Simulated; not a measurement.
One structure type, several compounds

Computed with DFT, PBE, all-electron LAPW, scalar-relativistic.

All compounds have space group F-43m with 2 atoms in the primitive cell. V0, B0 and B0′ come from third-order Birch–Murnaghan fits to pressures at five volumes, with shape and internal coordinates held; prototypes and MP cells needn't be known phases. No run is spin-polarised.

Spin–orbit coupling is left out, though it moves levels of the heavy atoms by tenths of an eV or more.

GeSe: Ge 4a (0.000 0.000 0.000), Se 4d (0.250 0.250 0.750); zincblende type, relaxed by us; 10×10×10 mesh, smearing 0.08 eV; no spin
AlP: Al 4a (0.000 0.000 0.000), P 4c (0.250 0.250 0.250); COD 9008831, reported, may be off; 12×12×12 mesh, smearing 0.03 eV; no spin
BaS: Ba 4a (0.000 0.000 0.000), S 4d (0.250 0.250 0.750); zincblende type, relaxed by us; 9×9×9 mesh, smearing 0.08 eV; no spin
MgO: Mg 4a (0.000 0.000 0.000), O 4d (0.250 0.250 0.750); zincblende type, relaxed by us; 13×13×13 mesh, smearing 0.08 eV; no spin
CsH: Cs 4a (0.000 0.000 0.000), H 4d (0.250 0.250 0.750); zincblende type, relaxed by us; 11×11×11 mesh, smearing 0.05 eV; no spin
CdSe: Cd 4a (0.000 0.000 0.000), Se 4d (0.250 0.250 0.750); MP-relaxed cell mp-2691; 8×8×8 mesh, smearing 0.03 eV; no spin

```json
{"compound": "GeSe", "V0 (Å³/atom)": "?", "B0 (GPa)": "35", "B0′": "3.2"}
{"compound": "AlP", "V0 (Å³/atom)": "20.87", "B0 (GPa)": "?", "B0′": "4.1"}
{"compound": "BaS", "V0 (Å³/atom)": "43.53", "B0 (GPa)": "28", "B0′": "4.0"}
{"compound": "MgO", "V0 (Å³/atom)": "12.27", "B0 (GPa)": "114", "B0′": "4.0"}
{"compound": "CsH", "V0 (Å³/atom)": "42.88", "B0 (GPa)": "6", "B0′": "3.6"}
{"compound": "CdSe", "V0 (Å³/atom)": "?", "B0 (GPa)": "45", "B0′": "4.7"}
```

**Question.** Fill in "B0 (GPa)" for the row "AlP".

**Answer.** 82.

**Question.** What belongs in the row "CdSe", column "V0 (Å³/atom)"?

**Answer.** 29.74.

**Question.** Give the missing entry: row "GeSe", column "V0 (Å³/atom)".

**Answer.** 31.94.

Time and hardware: 35 timed runs behind this (inputs of 2 atoms) took 4.9 to 42 s of wall time each (median 18 s), on one thread of various AMD EPYC, Arm Neoverse and Intel Xeon processors (where recorded). Launch command of the longest: `dft run input.yaml --threads 1 --pin off --max-ram 2048MiB --backend cpu --events-out ev --progress --plain --runs-dir out`. Some hosts were shared with other jobs. The program was a development build.
